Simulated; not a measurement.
# LuSb (Fm-3m): notebook

The runs below take LuSb through relaxation of cell and atoms, single point, with revPBE+D3(BJ), PBE.

Program: an electronic-structure code. These are calculated values, not measurements. Logs are shortened: lines on timing, memory, paths and dates and some standing lists are left out, and cuts for length are marked.

### 1 The structure

The structure is cubic, space group Fm-3m (No. 225). Conventional cell: a = 6.079 Å, b = 6.079 Å, c = 6.079 Å, α = 90.00°, β = 90.00°, γ = 90.00°. Around Lu (site symmetry m-3m) lie 6 Sb at 3.04 Å. Sb (site symmetry m-3m) has 6 Lu at 3.04 Å as nearest neighbours.

The cell is a database's computed one.

### 2 Relaxation of cell and atoms, revPBE+D3(BJ)

input.yaml

```yaml
crystal:
  lattice:
    - [0.0, 3.0393308489, 3.0393308489]
    - [3.0393308489, 0.0, 3.0393308489]
    - [3.0393308489, 3.0393308489, 0.0]
  atoms:
    - { symbol: Lu, position: [0.0, 0.0, 0.0] }
    - { symbol: Sb, position: [0.5, 0.5, 0.5] }
kpoints:
  mp_grid: { grid: [8, 8, 8] }
scf:
  occupations: { method: fermi_dirac, width: 0.05 }
hamiltonian:
  xc: revpbe
  dispersion: d3bj
  pseudopotentials: { kind: all_electron, lapw: { basis_error: 0.001 } }
output:
  forces: true
  stress: true
relax:
  f_tol: 0.01
  max_steps: 60
  cell: {}
```

Potentials or basis: all-electron LAPW, scalar-relativistic.

The run is started by

```bash
$ dft run input.yaml --threads 1 --pin off --max-ram 3072MiB --backend cpu --events-out ev --progress --plain --runs-dir out
```

What it wrote:

```text
Warning: RAYON_NUM_THREADS=1 ignored (pool sized by the plan → 1); use --threads N
The last accepted step is kept in <dir> (removed where the run ends without a failure and the disk answers)
LAPW: plane waves up to 7.915 Å⁻¹, error target 1.0e-3 eV per atom; small_component_spin mean_spin; Sb in spheres of 1.433 Å, 23 of its electrons in bands, Dirac shells []; Lu in spheres of 1.515 Å, 35 of its electrons in bands, Dirac shells [] (how accurate: hamiltonian.pseudopotentials.lapw.basis_error, Limitations)
Engine: dft, aarch64-unknown-linux-gnu
Pseudopotentials: kind: all_electron
Pseudopotential: Lu, LAPW, valence charge 35, lapw/all_electron/scalar/gaussian/Lu, Koelling and Harmon's equation, gaussian nucleus
Pseudopotential: Sb, LAPW, valence charge 23, lapw/all_electron/scalar/gaussian/Sb, Koelling and Harmon's equation, gaussian nucleus
Functional definition: revPBE
  parameter kappa = 1.245
  parameter beta = 0.06672455060314922
  exchange = pbe_x(kappa = kappa, mu = beta*pi^2/3)
  correlation = pbe_c(beta = beta)
Crystal: 2 atoms, lattice volume = 56.152 Å³
Basis set: ecut = 238.67075550470625 eV, 459 PW (Γ), exchange–correlation at level 2
Bands: 35, of which v1, the nominal top of the filled ones, is band 29 counted from 1 (28 counted from 0)
Symmetry: 48 space group operations
Space group: Fm-3m (ITA 225), of the structure as read, at distance tolerance 3.8e-5 Å
k-points: 29 of 512
Non-local potential: Lu, projectors of the file, none
Non-local potential: Sb, projectors of the file, none
Initial density: superposition of atomic densities (chi_scale 0.1, normalization cell, long waves kept (reshape's long-wave potential 0.00 eV rms))
Initial wavefunctions: plane waves of lowest kinetic energy (no species holds an atomic orbital)
Functional: x = revpbe(κ = 1.245, μ = 0.2195149727645171), c = pbe(β = 0.06672455060314922)
iter 1 solved again at ethr=1.18e-3 eV; its pass at ethr=1.00e-1 eV (dr2=6.83e-1 eV) is discarded
SCF iter   1: F=—  HF=-572629.949394 eV  |F-HF|=—  |Δ(HF+E_count)|=         —  Δρ=2.37e-2  dr2=6.83e-1  ethr=1.18e-3  ⟨swp⟩=2.0  Hψ=6269  notcnv=0
preconditioner: auto → none  [insulator: Δε(μ)=0.480 eV  Ē_g=17.996 eV  σ=0.050 eV  W_gap=0.72  n_scr=14 (ndim 8)  ℏωp=30.5 eV  f_vac=0.003  D(μ)=0.38/eV (n_scr^D=0)  ε∞_Penn≈3.9]
iter 2 solved again at ethr=2.19e-5 eV; its pass at ethr=1.18e-3 eV (dr2=1.27e-2 eV) is discarded
SCF iter   2: F=—  HF=-572629.801832 eV  |F-HF|=—  |Δ(HF+E_count)|=   1.48e-1  Δρ=6.30e-3  dr2=1.27e-2  ethr=2.19e-5  ⟨swp⟩=2.0  Hψ=5204  notcnv=0
SCF iter   3: F=—  HF=-572629.772342 eV  |F-HF|=—  |Δ(HF+E_count)|=   2.95e-2  Δρ=4.79e-3  dr2=1.69e-2  ethr=2.19e-5  ⟨swp⟩=3.0  Hψ=3387  notcnv=0
SCF iter   4: F=—  HF=-572629.765328 eV  |F-HF|=—  |Δ(HF+E_count)|=         —  Δρ=2.92e-3  dr2=7.28e-3  ethr=2.19e-5  ⟨swp⟩=2.0  Hψ=2959  notcnv=0
the basis was enlarged: its passes take 155.2 KiB over the memory plan, 1 of 1 planned eigensolver slots
SCF iter   5: F=—  HF=-572629.766252 eV  |F-HF|=—  |Δ(HF+E_count)|=   9.24e-4  Δρ=7.85e-4  dr2=3.63e-4  ethr=1.26e-5  ⟨swp⟩=2.0  Hψ=2962  notcnv=0
SCF iter   6: F=—  HF=-572629.766399 eV  |F-HF|=—  |Δ(HF+E_count)|=   1.47e-4  Δρ=1.37e-4  dr2=8.52e-6  ethr=6.26e-7  ⟨swp⟩=2.4  Hψ=2970  notcnv=0
SCF iter   7: F=-572629.766410 eV  HF=-572629.766410 eV  |F-HF|=9.38e-8  |Δ(HF+E_count)|=   1.11e-5  Δρ=1.08e-5  dr2=4.06e-8  ethr=1.47e-8  ⟨swp⟩=3.0  Hψ=3057  notcnv=0
SCF 1 converged in 7 iterations: F = -572629.766410 eV  dr2 = 4.06e-8
relax step   1: F+E_penalty+E_count = -572629.76640982 eV  Δ(F+E_penalty+E_count) = +0.000e0 eV  max|allowed force component| = 5.588e-31 eV/Å  Δτ_max = 0.0000 Å  P = -2.762 GPa  Ω = 56.152 Å³  (7 SCF iters, accepted)
Crystal: 2 atoms, lattice volume = 51.903 Å³
Basis set: ecut = 251.52443260473288 eV, 459 PW (Γ), exchange–correlation at level 2
Initial density: handed on by an earlier stage of this run
Initial wavefunctions: those handed on with the density
iter 1 solved again at ethr=2.24e-5 eV; its pass at ethr=1.00e-1 eV (dr2=1.30e-2 eV) is discarded
SCF iter   1: F=—  HF=-572629.779759 eV  |F-HF|=—  |Δ(HF+E_count)|=         —  Δρ=3.20e-3  dr2=1.24e-2  ethr=2.24e-5  ⟨swp⟩=3.0  Hψ=5287  notcnv=0
preconditioner: auto → Kerker (q_TF=auto, 2.779 Å⁻¹)  [metal: Δε(μ)=0.075 eV  Ē_g=18.414 eV  σ=0.050 eV  W_gap=0.32  n_scr=14 (ndim 8)  ℏωp=31.8 eV  f_vac=0.012  D(μ)=0.63/eV (n_scr^D=0)]
SCF iter   2: F=—  HF=-572629.775421 eV  |F-HF|=—  |Δ(HF+E_count)|=   4.34e-3  Δρ=1.83e-3  dr2=4.33e-3  ethr=2.13e-5  ⟨swp⟩=2.0  Hψ=2960  notcnv=0
SCF iter   3: F=—  HF=-572629.774376 eV  |F-HF|=—  |Δ(HF+E_count)|=   1.05e-3  Δρ=8.27e-4  dr2=9.23e-4  ethr=7.46e-6  ⟨swp⟩=2.0  Hψ=2959  notcnv=0
SCF iter   4: F=—  HF=-572629.774175 eV  |F-HF|=—  |Δ(HF+E_count)|=   2.01e-4  Δρ=7.42e-4  dr2=7.40e-4  ethr=1.59e-6  ⟨swp⟩=2.0  Hψ=2959  notcnv=0
SCF iter   5: F=—  HF=-572629.774043 eV  |F-HF|=—  |Δ(HF+E_count)|=   1.32e-4  Δρ=3.47e-4  dr2=1.54e-4  ethr=1.28e-6  ⟨swp⟩=2.0  Hψ=2959  notcnv=0
SCF iter   6: F=—  HF=-572629.774017 eV  |F-HF|=—  |Δ(HF+E_count)|=   2.60e-5  Δρ=1.23e-4  dr2=1.63e-5  ethr=2.65e-7  ⟨swp⟩=2.0  Hψ=2959  notcnv=0
iter 7 solved again at ethr=2.78e-9 eV; its pass at ethr=2.81e-8 eV (dr2=1.61e-6 eV) is discarded
SCF iter   7: F=—  HF=-572629.774018 eV  |F-HF|=—  |Δ(HF+E_count)|=   9.46e-7  Δρ=4.08e-5  dr2=1.61e-6  ethr=2.78e-9  ⟨swp⟩=2.0  Hψ=5019  notcnv=0
SCF iter   8: F=—  HF=-572629.774018 eV  |F-HF|=—  |Δ(HF+E_count)|=   3.69e-8  Δρ=1.08e-5  dr2=1.22e-7  ethr=2.77e-9  ⟨swp⟩=2.0  Hψ=2959  notcnv=0
SCF iter   9: F=-572629.774018 eV  HF=-572629.774018 eV  |F-HF|=9.55e-9  |Δ(HF+E_count)|=   6.29e-9  Δρ=4.28e-6  dr2=1.82e-8  ethr=2.11e-10  ⟨swp⟩=2.0  Hψ=2959  notcnv=0
SCF 2 converged in 9 iterations: F = -572629.774018 eV  dr2 = 1.82e-8
relax step   2: F+E_penalty+E_count = -572629.77401781 eV  Δ(F+E_penalty+E_count) = -7.608e-3 eV  max|allowed force component| = 5.999e-31 eV/Å  Δτ_max = 0.0000 Å  P = +2.515 GPa  Ω = 51.903 Å³  (9 SCF iters, accepted)
Crystal: 2 atoms, lattice volume = 53.845 Å³
Basis set: ecut = 245.44038362824472 eV, 459 PW (Γ), exchange–correlation at level 2
iter 1 solved again at ethr=4.83e-6 eV; its pass at ethr=1.00e-1 eV (dr2=2.80e-3 eV) is discarded
SCF iter   1: F=—  HF=-572629.789198 eV  |F-HF|=—  |Δ(HF+E_count)|=         —  Δρ=1.45e-3  dr2=2.70e-3  ethr=4.83e-6  ⟨swp⟩=3.0  Hψ=5279  notcnv=0
preconditioner: auto → none  [insulator: Δε(μ)=0.195 eV  Ē_g=18.353 eV  σ=0.050 eV  W_gap=0.59  n_scr=14 (ndim 8)  ℏωp=31.2 eV  f_vac=0.018  D(μ)=0.40/eV (n_scr^D=0)  ε∞_Penn≈3.9]
iter 2 solved again at ethr=6.09e-8 eV; its pass at ethr=4.66e-6 eV (dr2=3.53e-5 eV) is discarded
SCF iter   2: F=—  HF=-572629.788004 eV  |F-HF|=—  |Δ(HF+E_count)|=   1.19e-3  Δρ=2.12e-4  dr2=3.54e-5  ethr=6.09e-8  ⟨swp⟩=2.0  Hψ=5020  notcnv=0
SCF iter   3: F=—  HF=-572629.787956 eV  |F-HF|=—  |Δ(HF+E_count)|=   4.78e-5  Δρ=1.10e-4  dr2=1.05e-5  ethr=6.09e-8  ⟨swp⟩=2.2  Hψ=2968  notcnv=0
SCF iter   4: F=—  HF=-572629.787958 eV  |F-HF|=—  |Δ(HF+E_count)|=   1.66e-6  Δρ=3.52e-5  dr2=6.31e-7  ethr=1.81e-8  ⟨swp⟩=2.0  Hψ=2959  notcnv=0
SCF iter   5: F=—  HF=-572629.787954 eV  |F-HF|=—  |Δ(HF+E_count)|=   3.68e-6  Δρ=2.01e-5  dr2=1.92e-7  ethr=1.09e-9  ⟨swp⟩=3.0  Hψ=3050  notcnv=0
SCF iter   6: F=-572629.787954 eV  HF=-572629.787954 eV  |F-HF|=1.43e-8  |Δ(HF+E_count)|=   1.78e-7  Δρ=5.41e-6  dr2=1.09e-8  ethr=3.32e-10  ⟨swp⟩=2.2  Hψ=2968  notcnv=0
SCF 3 converged in 6 iterations: F = -572629.787954 eV  dr2 = 1.09e-8
relax step   3: F+E_penalty+E_count = -572629.78795445 eV  Δ(F+E_penalty+E_count) = -1.394e-2 eV  max|allowed force component| = 3.698e-31 eV/Å  Δτ_max = 0.0000 Å  P = -0.141 GPa  Ω = 53.845 Å³  (6 SCF iters, accepted)
Crystal: 2 atoms, lattice volume = 53.738 Å³
Basis set: ecut = 245.76545047000488 eV, 459 PW (Γ), exchange–correlation at level 2
iter 1 solved again at ethr=2.49e-8 eV; its pass at ethr=1.00e-1 eV (dr2=1.44e-5 eV) is discarded
SCF iter   1: F=—  HF=-572629.788007 eV  |F-HF|=—  |Δ(HF+E_count)|=         —  Δρ=7.82e-5  dr2=7.90e-6  ethr=2.49e-8  ⟨swp⟩=4.0  Hψ=5188  notcnv=0
preconditioner: auto → none  [insulator: Δε(μ)=0.164 eV  Ē_g=18.343 eV  σ=0.050 eV  W_gap=0.55  n_scr=14 (ndim 8)  ℏωp=31.2 eV  f_vac=0.018  D(μ)=0.43/eV (n_scr^D=0)  ε∞_Penn≈3.9]
iter 2 solved again at ethr=1.72e-10 eV; its pass at ethr=1.36e-8 eV (dr2=9.97e-8 eV) is discarded
SCF iter   2: F=—  HF=-572629.788004 eV  |F-HF|=—  |Δ(HF+E_count)|=   3.52e-6  Δρ=1.03e-5  dr2=9.98e-8  ethr=1.72e-10  ⟨swp⟩=2.0  Hψ=5020  notcnv=0
SCF iter   3: F=-572629.788004 eV  HF=-572629.788004 eV  |F-HF|=4.89e-8  |Δ(HF+E_count)|=   1.61e-7  Δρ=5.22e-6  dr2=2.85e-8  ethr=1.72e-10  ⟨swp⟩=2.3  Hψ=2976  notcnv=0
SCF 4 converged in 3 iterations: F = -572629.788004 eV  dr2 = 2.85e-8
relax step   4: F+E_penalty+E_count = -572629.78800354 eV  Δ(F+E_penalty+E_count) = -4.908e-5 eV  max|allowed force component| = 6.508e-30 eV/Å  Δτ_max = 0.0000 Å  P = -0.007 GPa  Ω = 53.738 Å³  (3 SCF iters, accepted)
iter 1 solved again at ethr=4.93e-11 eV; its pass at ethr=1.00e-1 eV (dr2=2.86e-8 eV) is discarded
SCF iter   1: F=—  HF=-572629.788003 eV  |F-HF|=—  |Δ(HF+E_count)|=         —  Δρ=5.23e-6  dr2=2.86e-8  ethr=4.93e-11  ⟨swp⟩=3.9  Hψ=4895  notcnv=0
preconditioner: auto → none  [insulator: Δε(μ)=0.166 eV  Ē_g=18.344 eV  σ=0.050 eV  W_gap=0.56  n_scr=14 (ndim 8)  ℏωp=31.2 eV  f_vac=0.018  D(μ)=0.43/eV (n_scr^D=0)  ε∞_Penn≈3.9]
iter 2 solved again at ethr=4.16e-12 eV; its pass at ethr=4.93e-11 eV (dr2=2.41e-9 eV) is discarded
SCF iter   2: F=-572629.788003 eV  HF=-572629.788003 eV  |F-HF|=3.04e-8  |Δ(HF+E_count)|=   1.01e-8  Δρ=1.81e-6  dr2=2.42e-9  ethr=4.16e-12  ⟨swp⟩=2.0  Hψ=5063  notcnv=0
SCF 5 converged in 2 iterations: F = -572629.788003 eV  dr2 = 2.42e-9
relax step   5: F+E_penalty+E_count = -572629.78800326 eV  Δ(F+E_penalty+E_count) = +2.743e-7 eV  max|allowed force component| = 4.865e-30 eV/Å  Δτ_max = 0.0000 Å  P = -0.006 GPa  Ω = 53.738 Å³  stress off target by 6.50e-3 GPa  SCF on the basis re-selected at this cell (its energy is not comparable with the rows above)  (2 SCF iters)
basis re-selected at this cell: Δ(F+E_penalty+E_count) = +2.743e-7 eV, ΔP = +0.000 GPa vs the last step (what re-selecting the basis moved, after the strain that the cell walked since its last selection, with what the two solves' SCF thresholds leave and, on support functions, any second-order correction that the steps lacked; it is no measure of the basis error at this ecutwfc). This SCF's stress stands 6.50e-3 GPa from its target on what of the cell is left free (relax.cell.stress_tol is 5.00e-2 GPa) and its largest allowed force component is 4.86e-30 eV/Å (relax.f_tol is 1.00e-2 eV/Å): within both
SCF converged after 2 iterations
Free energy (F): -572629.788003 eV
Harris-Foulkes:  -572629.788003 eV  (|F-HF|=3.04e-8)
Internal energy: -572629.784470 eV  (E = F + TS)
E sigma→0 (E₀):  -572629.786237 eV
Entropy (-TS):   -0.003533 eV (-1.766 meV/atom)
Fermi energy:    15.324965 eV
--- Per-component energies (eV) ---
  E_band       = -2512.531103
  E_kinetic    = 625407.221728
  E_xc         = -12870.395591
  E_electrostatic = -1185164.940662  (all electrons and nuclei)
  E_disp       = -1.669945  (pairwise vdW)
  E_smearing   = -0.003533  (= −TS)
  E_closure    = 0.000000  (closes the sum)
  E_atoms      = -572618.159279  (free atoms, spherical and without spin; not in F)
  Σ components = -572629.788003   (vs F -572629.788003, Δ=0.00e0)
  Basis errors (estimates in eV, not in F): energy 3.8e-4 per atom: plane waves 3.4e-4 (1.9e-4 summed), levels above the bands 2.9e-38, relativity 6.9e-8, radial functions 3.9e-5, core shells 1.4e-6; eigenvalues (radial functions only) 8.5e-7; not estimated: angular momenta, meshes, grids; target (lapw.basis_error) 1.0e-3; muffin-tin radii Sb 1.412 Å, Lu 1.493 Å
--- Forces (eV/Å), atoms counted from 1 ---
  atom   1  Lu    -0.00000000     0.00000000     0.00000000
  atom   2  Sb     0.00000000    -0.00000000    -0.00000000
  max |Σ_I F_I| component: 5.00e-30 eV/Å
--- Stress (GPa, compression-positive) ---
       -0.006498       0.000000       0.000000
        0.000000      -0.006498      -0.000000
        0.000000      -0.000000      -0.006498
  P = ⅓ Tr σ = -0.0065 GPa (-0.065 kbar)
--- Relaxed structure (4 steps of the walk, 4 accepted, 1 SCFs on fresh bases) ---
  F+E_penalty+E_count = -572629.78800326 eV   max|allowed force component| = 4.865e-30 eV/Å   (the final SCF, on the basis selected at the relaxed cell)
  cell:  # Å, volume = 53.7380 Å³
    - [8.853208907156087e-34, 2.9951402751173957, 2.9951402751173957]
    - [2.9951402751173957, 1.1846739976482246e-33, 2.9951402751173957]
    - [2.9951402751173957, 2.9951402751173957, 5.668601386596343e-34]
  atoms:
    - { symbol: Lu, position: [-9.901079177321385e-37, 3.960431670929688e-36, 5.940647506395652e-36] }
    - { symbol: Sb, position: [0.49999999999999994, 0.49999999999999994, 0.49999999999999994] }
```

It took 32 s on 1 thread of Arm Neoverse V2, shared host; peak memory 0.36 GiB.

Results:

```
Free energy                            : -572629.7880 eV
Relaxed volume                         : 26.87 Å³/atom
Relaxed cell                           : a = 4.236 Å, b = 4.236 Å, c = 4.236 Å, α = 60.00°, β = 60.00°, γ = 60.00°
Space group after relaxing (to 0.05 Å) : Fm-3m (No. 225)
Energy gained by relaxing              : 10.8 meV/atom
Ionic steps                            : 5
Pressure after relaxing                : 0.0 GPa
```

The path:
| step | energy change (eV) | largest force (eV/Å) | volume (Å³) |
| --- | --- | --- | --- |
| 1 | 0.0000 | 0.0000 | 56.15 |
| 2 | -0.0076 | 0.0000 | 51.90 |
| 3 | -0.0215 | 0.0000 | 53.84 |
| 4 | -0.0216 | 0.0000 | 53.74 |
| 5 | -0.0216 | 0.0000 | 53.74 |

Final structure:
```
CELL_PARAMETERS angstrom
0.00000 2.99514 2.99514
2.99514 0.00000 2.99514
2.99514 2.99514 0.00000
ATOMIC_POSITIONS crystal
Lu 0.00000 0.00000 0.00000
Sb 0.50000 0.50000 0.50000
```

Spin-orbit coupling is left out, which matters for the levels of Lu, Sb.

### 3 Single point, PBE

input.yaml

```yaml
crystal:
  lattice:
    - [0.0, 3.0393308489, 3.0393308489]
    - [3.0393308489, 0.0, 3.0393308489]
    - [3.0393308489, 3.0393308489, 0.0]
  atoms:
    - { symbol: Lu, position: [0.0, 0.0, 0.0] }
    - { symbol: Sb, position: [0.5, 0.5, 0.5] }
kpoints:
  mp_grid: { grid: [6, 6, 6] }
scf:
  occupations: { method: fermi_dirac, width: 0.06 }
hamiltonian:
  xc: pbe
  pseudopotentials: { kind: all_electron, lapw: { basis_error: 0.003 } }
output:
  forces: true
  stress: true
  eigenvalues: true
```

Potentials or basis: all-electron LAPW, scalar-relativistic.

The run is started by

```bash
$ dft run input.yaml --threads 1 --pin off --max-ram 3072MiB --backend cpu --events-out ev --progress --plain --runs-dir out
```

Run time: 3.5 s. Hardware: 1 thread of Intel Xeon Platinum 8488C (Sapphire Rapids), shared host; peak memory 0.31 GiB.

Results (log left out):

* Free energy: -572613.2309 eV
* Pressure: 0.5 GPa
* Band gap on the k mesh: none (metal or under the smearing width)

Levels at points of the mesh, in eV from the Fermi level:
| k point | band 25 | band 26 | band 27 | band 28 | band 29 | band 30 | band 31 | band 32 | band 33 | band 34 |
| --- | --- | --- | --- | --- | --- | --- | --- | --- | --- | --- |
| (0.00, 0.00, 0.00) | -5.16 | -5.16 | 1.00 | 1.00 | 1.00 | 1.40 | 1.40 | 1.40 | 2.11 | 2.11 |
| (0.00, 0.00, -0.50) | -5.16 | -5.14 | -4.69 | -1.66 | -1.66 | 3.32 | 3.44 | 3.44 | 3.55 | 6.13 |
| (0.00, -0.50, -0.50) | -5.17 | -5.17 | -3.15 | -0.73 | -0.73 | -0.29 | 1.81 | 3.05 | 4.22 | 4.22 |

Caveat: the k mesh is thin for a metal, which can move the energy by tens of meV per atom. The run has no spin-orbit coupling, so splittings on Lu, Sb are missing.

### 4 Single point, PBE

Edit input.yaml of step 3 so:

```diff
@@ -9,8 +9,8 @@
 kpoints:
-  mp_grid: { grid: [6, 6, 6] }
+  mp_grid: { grid: [8, 8, 8] }
 scf:
-  occupations: { method: fermi_dirac, width: 0.06 }
+  occupations: { method: gaussian, width: 0.025 }
 hamiltonian:
   xc: pbe
-  pseudopotentials: { kind: all_electron, lapw: { basis_error: 0.003 } }
+  pseudopotentials: { kind: all_electron, lapw: { basis_error: 0.001 } }
 output:
```

The run is started by

```bash
$ dft run input.yaml --threads 1 --pin off --max-ram 3072MiB --backend cpu --events-out ev --progress --plain --runs-dir out
```

Wall time 6.9 s (1 thread of Intel Xeon Platinum 8488C (Sapphire Rapids), shared host); peak memory 0.37 GiB.

Results (log left out):

| Item | Value |
| --- | --- |
| Free energy | -572613.2362 eV |
| Pressure | 0.5 GPa |
| Band gap on the k mesh | none (metal or under the smearing width) |

Levels at points of the mesh, in eV from the Fermi level:
```
             k point  band 26  band 27  band 28  band 29  band 30  band 31  band 32  band 33
  (0.00, 0.00, 0.00)    -5.31     0.85     0.85     0.85     1.25     1.25     1.25     1.96
 (0.00, 0.00, -0.50)    -5.29    -4.85    -1.81    -1.81     3.17     3.29     3.29     3.40
(0.00, -0.50, -0.50)    -5.32    -3.30    -0.88    -0.88    -0.44     1.66     2.90     4.07
```

The run has no spin-orbit coupling, so splittings on Lu, Sb are missing.

### 5 Single point, PBE

Edit input.yaml of step 4 so:

```diff
@@ -11,3 +11,3 @@
 scf:
-  occupations: { method: gaussian, width: 0.025 }
+  occupations: { method: gaussian, width: 0.022 }
 hamiltonian:
```

The run is started by

```bash
$ dft run input.yaml --threads 1 --pin off --max-ram 3072MiB --backend cpu --events-out ev --progress --plain --runs-dir out
```

Wall time 6.9 s (1 thread of Intel Xeon Platinum 8488C (Sapphire Rapids), shared host); peak memory 0.37 GiB.

It converged, with:

| Quantity | Value |
| --- | --- |
| Free energy | -572613.2362 eV |
| Pressure | 0.5 GPa |
| Band gap on the k mesh | none (metal or under the smearing width) |

Levels at points of the mesh, in eV from the Fermi level:
| k point | band 27 | band 28 | band 29 | band 30 | band 31 | band 32 |
| --- | --- | --- | --- | --- | --- | --- |
| (0.00, 0.00, 0.00) | 0.85 | 0.85 | 0.85 | 1.25 | 1.25 | 1.25 |
| (0.00, 0.00, -0.50) | -4.85 | -1.81 | -1.81 | 3.17 | 3.29 | 3.29 |
| (0.00, -0.50, -0.50) | -3.30 | -0.88 | -0.88 | -0.44 | 1.66 | 2.90 |

### 6 The runs side by side

| task | level | cell | k mesh | cutoff (eV) | smearing | basis error allowed | gap on the mesh (eV) | pressure (GPa) |
| --- | --- | --- | --- | --- | --- | --- | --- | --- |
| relaxation of cell and atoms | revPBE+D3(BJ) | relaxed | 8 × 8 × 8 | - | fermi-dirac 0.05 eV | 0.001 eV/atom | - | 0.0 |
| single point | PBE | as given | 6 × 6 × 6 | 193 | fermi-dirac 0.06 eV | 0.003 eV/atom | none | 0.5 |
| single point | PBE | as given | 8 × 8 × 8 | 221 | gaussian 0.025 eV | 0.001 eV/atom | none | 0.5 |
| single point | PBE | as given | 8 × 8 × 8 | 221 | gaussian 0.022 eV | 0.001 eV/atom | none | 0.5 |

Alike in all rows: potentials or basis all-electron LAPW, scalar-relativistic; no spin polarisation.

Every run on the cell as given and a fine mesh finds a metal.

Caveats: the k mesh is thin for a metal, which can move the energy by tens of meV per atom (some runs).

Compare energies only between runs with the same functional and basis.
